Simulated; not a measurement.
# LaRhGe3 (LaGe3Rh-type): equation of state

An exercise on one series of results from a longer session: the logs are not shown, and one member is left open.

Method: DFT PBE, scalar-relativistic, plane waves, PAW.

### The system as given

It takes space group I4mm (No. 107, tetragonal). The conventional cell has a = 4.465 Å, b = 4.465 Å, c = 10.150 Å, α = 90.00°, β = 90.00°, γ = 90.00°. Around Ge (site symmetry 2mm) lie 2 Rh at 2.46 Å and 2 Ge at 2.75 Å. Around Ge (site symmetry 4mm) lie 1 Rh at 2.42 Å and 4 Ge at 2.75 Å. La (site symmetry 4mm) is surrounded by 12 Ge at 3.26 to 3.47 Å and 5 Rh at 3.46 to 3.55 Å. Rh (site symmetry 4mm) has 5 Ge at 2.42 to 2.46 Å as nearest neighbours.

As a file:

```cif
data_structure
_symmetry_space_group_name_H-M 'P 1'
_symmetry_Int_Tables_number 1
_cell_length_a 5.9769
_cell_length_b 5.9769
_cell_length_c 5.9769
_cell_angle_alpha 136.137
_cell_angle_beta 136.137
_cell_angle_gamma 63.768
_cell_volume 101.16
loop_
_atom_site_label
_atom_site_type_symbol
_atom_site_fract_x
_atom_site_fract_y
_atom_site_fract_z
_atom_site_occupancy
Ge1 Ge 0.34148 0.84148 0.50000 1
Ge2 Ge 0.84148 0.34148 0.50000 1
Ge3 Ge 0.00041 0.00041 0.00000 1
La1 La 0.57944 0.57944 0.00000 1
Rh1 Rh 0.23898 0.23898 0.00000 1
```

An earlier run at PBE left this cell at 20.233 Å³/atom and -0.03 GPa (10×10×10 mesh).

Volume factors to run: 0.980, 1.020, 0.960, 1.040, 1.070, 1.100, 0.945.

The first run:

input.yaml

```yaml
crystal:
  lattice:
    - [-2.2173608239, 2.2173608239, 5.0410254252]
    - [2.2173608239, -2.2173608239, 5.0410254252]
    - [2.2173608239, 2.2173608239, -5.0410254252]
  atoms:
    - { symbol: Ge, position: [0.3414798724, 0.8414798724, 0.5] }
    - { symbol: Ge, position: [0.8414798724, 0.3414798724, 0.5] }
    - { symbol: Ge, position: [0.0004133427, 0.0004133427, 0.0] }
    - { symbol: La, position: [0.5794421703, 0.5794421703, 0.0] }
    - { symbol: Rh, position: [0.2389773121, 0.2389773121, 0.0] }
basis:
  ecutwfc: 420
  ecutrho_ratio: 4
kpoints:
  mp_grid: { grid: [10, 10, 10] }
hamiltonian:
  xc: pbe
scf:
  occupations: { method: gaussian, width: 0.05 }
output:
  forces: true
  stress: true
  eigenvalues: true
relax:
  f_tol: 0.01
  max_steps: 40
  cell: { stress_tol: 0.1, fix: [volume] }
```

Started as:

```
dft run input.yaml --threads 4 --pin off --max-ram 7168MiB --backend cpu --events-out ev --progress --plain --runs-dir out
```

Among the steps run: Scaling the volume by 0.980; At 1.020 of the relaxed volume; Scaling the volume by 0.960; Volume × 1.040; Volume × 1.070; Scaling the volume by 1.100; Scaling the volume by 0.945.

One table of the session follows, with a row left open; its other results are not shown here.

It belongs to the step «The fit». 

```
volume (Å³/atom)  energy (meV/atom)  pressure (GPa)
          19.120              20.24            6.17
          19.423              10.35            4.29
          19.828                  ?               ?
          20.233               0.00           -0.03
          20.637               2.42           -1.86
          21.042               9.20           -3.48
          21.649              26.48           -5.57
          22.256              51.03           -7.31
```

**Question.** Estimate the row for volume (Å³/atom) = 19.828.

Worked estimate for «energy (meV/atom)». A straight line through the neighbours (19.423, 10.35) and (20.233, 0.00) gives 10.35 + (0.00 − 10.35) × (19.828 − 19.423) / (20.233 − 19.423) = 5.17; a parabola fitted to 4 rows on both sides gives 2.51.

As computed: energy (meV/atom): 2.45; pressure (GPa): 2.00. In «energy (meV/atom)» the line misses by +2.72 and the parabola by +0.06.

Wall times with 5 atoms in the input, where recorded: PBE fixed-volume relaxation (7 runs), 77 to 97 s each; PBE single point, 2.4 min. They ran on 4 threads of Arm Neoverse N1. Each time covers all that its run computed. The hosts were shared with other jobs. The program was a development build.
